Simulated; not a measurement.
**EuGe2**

Method: PBE, scalar-relativistic; collinear spin; PAW, 420 eV, 10×10×8 k-mesh, Gaussian smearing of 0.05 eV. The datasets are the program's generated set soft_2.

```
CELL_PARAMETERS angstrom
4.41708 0.00000 0.00000
-2.20854 3.82530 0.00000
0.00000 0.00000 4.21458
ATOMIC_POSITIONS crystal
Eu 0.00000 0.00000 0.00000
Ge 0.66667 0.33333 0.49964
Ge 0.33333 0.66667 0.50036
```

The chain of runs began from a structure of the Materials Project database, expanded in volume; all values here are this work's own. Such entries can be computed or ordered models and not known phases.

Magnetic state: ferromagnetic, site spin moments Eu 6.73 μB.

Cell and atoms are those of this level's equilibrium.

The cell has space group P6/mmm (read at 0.01 Å). In it the stress is -0.03, -0.03, 0.03, 0.00, 0.00, 0.00 GPa and the largest force component 0.001 eV/Å. Each change below starts from this cell, without further relaxation. Stress is in GPa, positive in compression, in the order xx, yy, zz, yz, xz, xy; energies are counted from the cell above and are free energies with the smearing's entropy, which match forces and stress in a metal.

What happens when atom 3 (Ge) is moved by 0.05 Å along z?

The energy changes by 1.8 meV per cell, and the force on it along the shift is -0.071 eV/Å (−F/u = 1.42 eV/Å²). Stress: -0.03, -0.03, 0.04, 0.00, 0.00, 0.00.
```tsv
atom	Fx (eV/Å)	Fy	Fz
Eu1	0.000	0.000	0.116
Ge2	0.000	0.000	-0.045
Ge3	0.000	0.000	-0.071
```
In a harmonic crystal the energy would rise by −½F·u = ½ × 1.42 × 0.05² eV = 1.8 meV, which matches.

What happens when atom 2 (Ge) is moved by 0.05 Å along z?

The energy changes by 1.7 meV per cell, and the force on it along the shift is -0.069 eV/Å (−F/u = 1.39 eV/Å²). Stress: -0.02, -0.02, 0.04, 0.00, 0.00, 0.00.
```tsv
atom	Fx (eV/Å)	Fy	Fz
Eu1	0.000	0.000	0.116
Ge2	0.000	0.000	-0.069
Ge3	0.000	0.000	-0.046
```
In a harmonic crystal the energy would rise by −½F·u = ½ × 1.39 × 0.05² eV = 1.7 meV, which matches.

What stress follows from an engineering strain of -1 % in xx, atoms carried along?

0.88, 0.50, 0.21, 0.00, 0.00, 0.00 GPa; the energy changes by 1.9 meV per cell.
```
atom  Fx (eV/Å)      Fy      Fz
 Eu1      0.000   0.000   0.000
 Ge2      0.000  -0.054   0.001
 Ge3      0.000   0.054  -0.001
```
The change of the stress over the strain gives a clamped-atom stiffness of about 91 GPa for this component, a secant value that lies under the elastic constant in tension and over it in compression, by several per cent for each per cent of strain.
In a harmonic crystal the energy would rise by V(½Cε² − σ₀ε), with σ₀ the stress of the unstrained cell, = 1.9 meV, which matches.

Without a U the 4f levels of Eu lie too near the Fermi level, so their share of the states there, and what hangs on it, is overstated. No spin–orbit coupling, a notable omission for heavy elements. The run wasn't fully tested for a lower electronic state. Site moments are of spin, integrated over atomic spheres. The moments were started parallel, and the real magnetic order may be another.

Time and hardware: 4 timed runs behind this (inputs of 3 atoms) took 30 to 68 s of wall time each, on 2 threads of Arm Neoverse V1. Launch command: `dft run input.yaml --threads 2 --pin off --max-ram 2662MiB --backend cpu --events-out ev --progress --plain --runs-dir out`. The hosts were shared, and the program was a development build.
